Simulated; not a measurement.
# Two states of VF2

```xyz
6
Lattice="4.8414 0.0000 0.0000 0.0000 4.8414 0.0000 0.0000 0.0000 3.2609" Properties=species:S:1:pos:R:3 pbc="T T T"
F     1.4766    1.4766    0.0000
F     0.9441    3.8973    1.6304
F     3.3648    3.3648    0.0000
F     3.8973    0.9441    1.6304
V     0.0000    0.0000    0.0000
V     2.4207    2.4207    1.6304
```

The numbers come from plane-wave PAW DFT: PBE, with U_eff = 4.39 eV on V d (all-electron-ortho-atomic projectors), 420 eV, 5×5×7 Γ-centred k points, fermi-dirac occupations (width 0.1031 eV). Nothing was relaxed.

State A: V5 up, V6 down (collinear spin). State B: V5 up, V6 up (collinear spin).

Q: Compare the two self-consistent states.

A: They are level within 1 meV an atom.

| state | free energy (meV/atom) | largest moment in a small sphere (μB) | net moment (μB/cell) | gap on mesh (eV) | pressure (GPa) | largest force (eV/Å) |
| --- | --- | --- | --- | --- | --- | --- |
| A | 0.0 | 2.27 | 0.00 | 3.58 | 4.9 | 0.02 |
| B | 1.0 | 2.28 | 6.00 | 2.66 | 4.9 | 0.01 |

Origin: a database entry at a rescaled volume. Caveats: an odd or shifted mesh can miss the band edges, so this level's true gap may be smaller.

Cost: of two timed runs behind this (inputs of 6 atoms), the shorter took 53 s of wall time and the longer 70 s, on one thread (processor not recorded). The program was a development build.
